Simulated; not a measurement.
Input and command of a calculation (plane waves; scalar-relativistic PAW potentials unless the input names others):

```yaml
crystal:
  lattice:
    - [3.1830776023, 0.0, 0.0]
    - [-1.5915388012, 2.7566260658, 0.0]
    - [0.0, 0.0, 26.7969159374]
  atoms:
    - { symbol: "N", position: [0.3333333333, 0.6666666667, 0.3172006816] }
    - { symbol: Hf, position: [0.6666666667, 0.3333333333, 0.3656945453] }
    - { symbol: "N", position: [0.0, 0.0, 0.414188409] }
    - { symbol: Hf, position: [0.3333333333, 0.6666666667, 0.4632402669] }
    - { symbol: "N", position: [0.6666666667, 0.3333333333, 0.5076141085] }
    - { symbol: Hf, position: [0.0, 0.0, 0.5685910099] }
    - { symbol: "N", position: [0.3333333333, 0.6666666667, 0.5980476649] }
    - { symbol: B, position: [0.3333333333, 0.6666666667, 0.6621641814] }
basis:
  ecutwfc: 420
  precision: f64
kpoints:
  mp_grid: { grid: [9, 9, 1] }
hamiltonian:
  xc: pbesol
scf:
  occupations: { method: gaussian, width: 0.1 }
  eigensolver: { kind: davidson }
  mixing: { preconditioner: local_kerker }
output:
  forces: true
  eigenvalues: true
  stress: true
efield:
  axis: 3
  dipole_correction: true
  ramp_width: 0.04
```

```bash
dft run input.yaml --threads 2 --pin off --max-ram 5120MiB --backend cpu --events-out ev --progress --plain --runs-dir out
```

Abridged log:
```
Pseudopotentials: kind: paw
Pseudopotential: N, paw, valence charge 5, recommended cutoff 420 eV (normal)
Pseudopotential: Hf, paw, valence charge 26, recommended cutoff 420 eV (normal)
Pseudopotential: B, paw, valence charge 3, recommended cutoff 420 eV (normal)
Functional definition: PBEsol
Crystal: 8 atoms, lattice volume = 235.131 Å³
Basis set: ecut = 420 eV, 4613 PW (Γ), exchange–correlation on 48×48×360 points (8 copies of the dense FFT grid, shifted against one another)
Bands: 61, of which v1, the nominal top of the filled ones, is band 51 counted from 1 (50 counted from 0)
Symmetry: 6 space group operations
Space group: P3m1 (ITA 156), of the structure as read, at distance tolerance 6.2e-5 Å
k-points: 12 of 81 (time reversal used)
Initial density: superposition of atomic densities (neutral atoms: chi_scale 0, normalization atom), corrected by the library's trained network
Initial wavefunctions: pseudopotential atomic-orbital guess
Functional: x = pbesol(κ = 0.804, μ = 0.12345679), c = pbesol(β = 0.046)
SCF iter   1: F=—  HF=-48466.110652 eV  |F-HF|=—  |Δ(HF+E_count)|=         —  Δρ=1.50e-2  dr2=5.26e0  ethr=1.77e-3  p=0.099 e·Å  D=7.62e-2 V/Å  ΔV_dip=-2.04 eV  dr2_dipole=1.63e0  V_vac-E_F(+/−)=6.46/8.50 eV  ⟨swp⟩=5.9  Hψ=2925  notcnv=0
efield: sawtooth ramp at fractional position 0.9697 (placed from the atoms, in the widest stretch of the axis that holds none; the zero of the levels goes with the place), width 0.0400; the density the first Hamiltonian is built on has a dipole p = 0.099 e·Å; the dipole correction subtracts the counter field D = 7.62e-2 V/Å, which shifts the + side's vacuum level by -2.04 eV against the − side's; the planar-averaged density in the ramp window peaks in size at 2.1e-5 e/Å³
SCF iter   2: F=—  HF=-48488.758529 eV  |F-HF|=—  |Δ(HF+E_count)|=    2.26e1  Δρ=8.11e-2  dr2=6.23e2  ethr=1.77e-3  p=-0.931 e·Å  D=-7.17e-1 V/Å  ΔV_dip=19.20 eV  dr2_dipole=4.40e2  V_vac-E_F(+/−)=16.63/-2.50 eV  ⟨swp⟩=10.2  Hψ=2649  notcnv=0  defer=48  κ⁻¹=1.0e0(r=1)
SCF iter   3: F=—  HF=-48466.426145 eV  |F-HF|=—  |Δ(HF+E_count)|=    2.23e1  Δρ=1.88e-2  dr2=2.36e1  ethr=1.77e-3  p=0.126 e·Å  D=9.72e-2 V/Å  ΔV_dip=-2.61 eV  dr2_dipole=1.16e1  V_vac-E_F(+/−)=5.04/7.60 eV  ⟨swp⟩=8.9  Hψ=2575  notcnv=0  κ⁻¹=2.0e-3(r=2)
SCF iter   4: F=—  HF=-48465.882903 eV  |F-HF|=—  |Δ(HF+E_count)|=   5.43e-1  Δρ=4.77e-3  dr2=7.40e-1  ethr=1.77e-3  p=0.080 e·Å  D=6.18e-2 V/Å  ΔV_dip=-1.66 eV  dr2_dipole=1.81e-1  V_vac-E_F(+/−)=5.36/6.99 eV  ⟨swp⟩=5.8  Hψ=1676  notcnv=0  defer=1  κ⁻¹=3.0e-5(r=3)
SCF iter   5: F=—  HF=-48465.885492 eV  |F-HF|=—  |Δ(HF+E_count)|=   2.59e-3  Δρ=4.14e-3  dr2=1.46e0  ethr=7.33e-4  p=0.048 e·Å  D=3.71e-2 V/Å  ΔV_dip=-0.99 eV  dr2_dipole=7.70e-1  V_vac-E_F(+/−)=5.34/6.32 eV  ⟨swp⟩=3.5  Hψ=1480  notcnv=0  defer=8  κ⁻¹=2.5e-5(r=4)
SCF iter   6: F=—  HF=-48465.854671 eV  |F-HF|=—  |Δ(HF+E_count)|=   3.08e-2  Δρ=2.38e-3  dr2=2.03e-1  ethr=7.33e-4  p=0.031 e·Å  D=2.38e-2 V/Å  ΔV_dip=-0.64 eV  dr2_dipole=1.06e-1  V_vac-E_F(+/−)=5.62/6.25 eV  ⟨swp⟩=3.2  Hψ=1455  notcnv=0  defer=2  κ⁻¹=6.4e-6(r=5)
SCF iter   7: F=—  HF=-48465.843976 eV  |F-HF|=—  |Δ(HF+E_count)|=   1.07e-2  Δρ=3.22e-3  dr2=1.91e-1  ethr=2.01e-4  p=0.044 e·Å  D=3.39e-2 V/Å  ΔV_dip=-0.91 eV  dr2_dipole=6.63e-2  V_vac-E_F(+/−)=5.78/6.68 eV  ⟨swp⟩=5.2  Hψ=1537  notcnv=0  defer=19  κ⁻¹=1.0e-6(r=6)
SCF iter   8: F=—  HF=-48465.836174 eV  |F-HF|=—  |Δ(HF+E_count)|=   7.80e-3  Δρ=1.43e-3  dr2=5.88e-2  ethr=1.89e-4  p=0.061 e·Å  D=4.68e-2 V/Å  ΔV_dip=-1.25 eV  dr2_dipole=2.96e-2  V_vac-E_F(+/−)=5.90/7.14 eV  ⟨swp⟩=3.1  Hψ=1391  notcnv=0  defer=2  κ⁻¹=6.4e-7(r=7)
SCF iter   9: F=—  HF=-48465.831375 eV  |F-HF|=—  |Δ(HF+E_count)|=   4.80e-3  Δρ=1.37e-3  dr2=4.92e-2  ethr=5.83e-5  p=0.068 e·Å  D=5.20e-2 V/Å  ΔV_dip=-1.39 eV  dr2_dipole=1.52e-2  V_vac-E_F(+/−)=6.22/7.61 eV  ⟨swp⟩=3.8  Hψ=1376  notcnv=0  defer=2  κ⁻¹=4.5e-7(r=8)
SCF iter  10: F=—  HF=-48465.829123 eV  |F-HF|=—  |Δ(HF+E_count)|=   2.25e-3  Δρ=3.08e-4  dr2=3.18e-4  ethr=1.40e-7  p=0.082 e·Å  D=6.27e-2 V/Å  ΔV_dip=-1.68 eV  dr2_dipole=1.60e-5  V_vac-E_F(+/−)=6.52/8.20 eV  ⟨swp⟩=6.2  Hψ=3355  notcnv=0  defer=1  κ⁻¹=1.7e-7(r=8)
SCF iter  11: F=—  HF=-48465.829168 eV  |F-HF|=—  |Δ(HF+E_count)|=   4.50e-5  Δρ=3.24e-4  dr2=3.71e-3  ethr=6.57e-8  p=0.080 e·Å  D=6.16e-2 V/Å  ΔV_dip=-1.65 eV  dr2_dipole=1.78e-3  V_vac-E_F(+/−)=6.49/8.14 eV  ⟨swp⟩=5.4  Hψ=1825  notcnv=0  κ⁻¹=1.2e-6(r=8)
SCF iter  12: F=—  HF=-48465.829114 eV  |F-HF|=—  |Δ(HF+E_count)|=   5.42e-5  Δρ=1.66e-4  dr2=6.55e-4  ethr=6.57e-8  p=0.082 e·Å  D=6.29e-2 V/Å  ΔV_dip=-1.69 eV  dr2_dipole=3.26e-4  V_vac-E_F(+/−)=6.51/8.19 eV  ⟨swp⟩=4.8  Hψ=1598  notcnv=0  κ⁻¹=4.5e-6(r=8)
SCF iter  13: F=—  HF=-48465.829107 eV  |F-HF|=—  |Δ(HF+E_count)|=   7.26e-6  Δρ=5.04e-5  dr2=5.11e-5  ethr=6.57e-8  p=0.082 e·Å  D=6.29e-2 V/Å  ΔV_dip=-1.69 eV  dr2_dipole=2.76e-5  V_vac-E_F(+/−)=6.50/8.19 eV  ⟨swp⟩=3.2  Hψ=1367  notcnv=0  κ⁻¹=2.6e-7(r=8)
SCF iter  14: F=—  HF=-48465.829107 eV  |F-HF|=—  |Δ(HF+E_count)|=   1.74e-7  Δρ=2.03e-5  dr2=7.54e-6  ethr=1.06e-8  p=0.082 e·Å  D=6.30e-2 V/Å  ΔV_dip=-1.69 eV  dr2_dipole=3.45e-6  V_vac-E_F(+/−)=6.50/8.19 eV  ⟨swp⟩=4.2  Hψ=1441  notcnv=0  κ⁻¹=1.0e-7(r=8)
SCF iter  15: F=—  HF=-48465.829107 eV  |F-HF|=—  |Δ(HF+E_count)|=   4.48e-8  Δρ=6.27e-6  dr2=2.83e-7  ethr=1.56e-9  p=0.082 e·Å  D=6.30e-2 V/Å  ΔV_dip=-1.69 eV  dr2_dipole=1.08e-7  V_vac-E_F(+/−)=6.50/8.19 eV  ⟨swp⟩=3.4  Hψ=1557  notcnv=0  κ⁻¹=5.5e-8(r=8)
SCF iter  16: F=-48465.829107 eV  HF=-48465.829107 eV  |F-HF|=1.42e-8  |Δ(HF+E_count)|=   3.38e-8  Δρ=3.62e-6  dr2=4.39e-8  ethr=5.85e-11  p=0.082 e·Å  D=6.30e-2 V/Å  ΔV_dip=-1.69 eV  dr2_dipole=6.99e-9  V_vac-E_F(+/−)=6.50/8.19 eV  ⟨swp⟩=4.5  Hψ=1885  notcnv=0
SCF 1 converged in 16 iterations: F = -48465.829107 eV  dr2 = 4.39e-8
  Residual-converged pass: ⟨swp⟩=3.2  Hψ=1673  notcnv=0  max |occ|·‖R‖ = 6.5e-6 eV (tolerance 6.7e-6 eV) dr2=4.45e-8  dr2_onsite=9.30e-9  max |Δocc| = 2.7e-11
SCF converged after 16 iterations
Stability not checked: this state was not tested for a lower state beside it, because the mixer in use, unlike msr1, does not test its closes by its own steps (another_mixer; see scf.mixing.algorithm and scf.lower_state_search)
Free energy (F): -48465.829107 eV
Harris-Foulkes:  -48465.829107 eV  (|F-HF|=1.42e-8)
Internal energy: -48465.810948 eV  (E = F + TS)
E sigma→0 (E₀):  -48465.820027 eV
Entropy (-TS):   -0.018159 eV (-2.270 meV/atom)
Fermi energy:    2.737688 eV
Dipole field:    D = 0.063102 V/Å  (p = 0.081996 e·Å, saw-weighted, corrected)
Work function:   Φ+ = 6.5026 eV   Φ− = 8.1935 eV
Levels:          The Fermi level and band energies are counted from a zero that moves with the ramp; work functions are not
--- Forces (eV/Å), atoms counted from 1 ---
  atom   1  N      0.00000000     0.00000000     5.18870367
  atom   2  Hf     0.00000000     0.00000000    -6.91900889
  atom   3  N      0.00000000     0.00000000     1.76638729
  atom   4  Hf     0.00000000     0.00000000    -0.52408374
  atom   5  N      0.00000000     0.00000000     1.95407926
  atom   6  Hf     0.00000000     0.00000000    -3.73998167
  atom   7  N      0.00000000     0.00000000     4.34421649
  atom   8  B      0.00000000     0.00000000    -2.07040326
--- Stress (GPa, compression-positive) ---
        2.344191       0.000000       0.000000
        0.000000       2.344191       0.000000
        0.000000       0.000000      -5.532942
  P = ⅓ Tr σ = -0.2815 GPa (-2.815 kbar)
```

Apart from outputs and empty bands, the input differs from a reference run on usual settings in scf.eigensolver.kind: not typed → "davidson"; basis.precision: not typed → "f64"; scf.mixing.preconditioner: not typed → "local_kerker". The reference, at the same geometry (not necessarily relaxed), gave pressure -0.28 GPa (averaged over a cell that holds vacuum), largest force 6.919 eV/Å, no gap on the mesh. This run converged in 16 SCF iterations (reference: 10) with an energy at zero smearing within 0.01 meV/atom of the reference's, pressure -0.28 GPa (averaged over a cell that holds vacuum), largest force 6.919 eV/Å, no gap on the mesh.

The run took 12 s on 2 threads of Intel(R) Xeon(R) 6975P-C (Granite Rapids), on a shared host, peak memory 0.59 GiB.